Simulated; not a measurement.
# H₂SO₄: do the settings matter for the field gradients?

Cell: a COD entry, ions relaxed with PBE at fixed cell.

Space group C2/c (No. 15); a = 8.1310, b = 4.7673, c = 8.6335 Å, β = 111.08°.

| site | Wyckoff | site symmetry | x | y | z |
| --- | --- | --- | --- | --- | --- |
| H | 8f | 1 | 0.3654 | 0.8483 | 0.8614 |
| S | 4e | 2 | 0.5000 | 0.5742 | 0.7500 |
| O7 | 8f | 1 | 0.1610 | 0.9171 | 0.8244 |
| O11 | 8f | 1 | 0.4884 | 0.7721 | 0.8896 |

One atom of each set is listed; the run and its k-mesh use a cell of 14 atoms with edges of 4.71, 4.71, 8.63 Å.

Reference run. Method: Kohn–Sham DFT, PBE, plane waves and PAW (field gradients read without the response of the frozen cores, which leaves them typically 4 to 6 % off), scalar-relativistic, 420 eV cutoff, Γ-centred 6×6×3 k-points, Fermi–Dirac smearing 0.02 eV.

Task: The input is changed as follows: `hamiltonian.hubbard`: not typed → {sites: [{species: S, l: p, u_eff: 20.0}]}; `scf.max_iter`: not typed → 100. What happens to V_zz (10²¹ V/m²) and η?

Result: 

```tsv
site	V_zz reference	η reference	V_zz changed	η changed
H	2.74	0.15	2.71	0.16
S	-4.65	0.67	-4.34	0.72
O7	13.89	0.06	13.97	0.07
O11	15.33	0.84	15.02	0.86
```

The largest change of V_zz is on S, from -4.65 to -4.34. In per cent, |V_zz| changes by -1 on H, -7 on S, -2 to +1 on O (all sites that start above 0.5). At these positions, which the reference run relaxed to, the changed run has forces up to 0.4 eV/Å, so its atoms aren't at their own equilibrium. The changed input holds an enormous U, so its numbers aren't properties of the crystal.

On the reference run: The database positions were far from equilibrium, so the relaxed structure may not be the compound's real one.

Time and hardware: of two timed runs behind this (inputs of 14 atoms), the shorter took 30 s of wall time and the longer 2.1 min, on one thread of Intel Xeon Platinum 8259CL (Skylake/Cascade Lake). Launch command: `dft run input.yaml --threads 1 --pin off --max-ram 3072MiB --backend cpu --events-out ev --progress --plain --runs-dir out`. The hosts were shared, and the program was a development build.
